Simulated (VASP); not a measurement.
Runs of VASP 6.6.1 on AlAs. The structure is cubic, space group F-43m (No. 216). Conventional cell: a = 5.661 Å, b = 5.661 Å, c = 5.661 Å, α = 90.00°, β = 90.00°, γ = 90.00°. Around As (site symmetry -43m) lie 4 Al at 2.45 Å. Al (site symmetry -43m) is surrounded by 4 As at 2.45 Å. 

```csv
task,level,potentials or basis,spin,cell,k mesh,cutoff (eV),smearing,grid for exact exchange (PRECFOCK),exchange at q = 0,mesh quality,gap on the mesh (eV),pressure (GPa)
dielectric tensor,r2SCANh+D4,"VASP PAW PBE potentials, release 54 (As, Al)",off,"atoms moved at random, drawn with an rms of 0.02 Å",4 × 4 × 4,500,tetrahedron,Fast,default,coarse,2.22,-
band structure,PBE0+TS,"VASP PAW PBE potentials, release 64 (As, Al)",off,as given,4 × 4 × 4,520,gaussian 0.1 eV,Fast,truncated,coarse,2.79,-0.2
single point,PBE,"VASP PAW PBE potentials, release 64 (As_GW, Al_GW)",off,as given,8 × 8 × 8,550,gaussian 0.02 eV,-,-,not flagged,(a),2.7
optical spectrum,PBEsol0,"VASP PAW PBE potentials, release 64 (As, Al)",off,"atoms moved at random, drawn with an rms of 0.15 Å",4 × 4 × 4,500,fermi-dirac 0.02 eV,Fast,default,coarse,2.40,0.2
relaxation of cell and atoms,RPBE+D3,"VASP PAW PBE potentials, release 64 (As, Al)","SOC, no magnetisation",relaxed,6 × 6 × 6,600,fermi-dirac 0.05 eV,-,-,not flagged,-,0.0
```

Estimate the missing entries.

(a) 1.43.

Caveats: some runs use coarse meshes; the PAW data sets were made with another functional, which shifts forces and pressure a little (some runs); spectra need much finer meshes, so this one isn't converged (some runs); independent-particle spectra lack excitons (some runs).

A k mesh can miss the band edges, and rows without SOC leave out spin-orbit coupling on As.

Time and hardware: 5 timed runs behind this (inputs of 2 atoms) needed 7.5 s to 9.7 min of wall time each (median 4 min), on one MPI rank of Intel Xeon 6975P-C (Granite Rapids). Of these: PBE single point, 7.5 s; RPBE+D3 cell relaxation with spin-orbit coupling, 50 s. Launch command of the longest: `mpirun -np 1 vasp_std > vasp.out`. The times give a sense of scale, and aren't a controlled comparison. The hosts were shared with other jobs, which can slow a run.
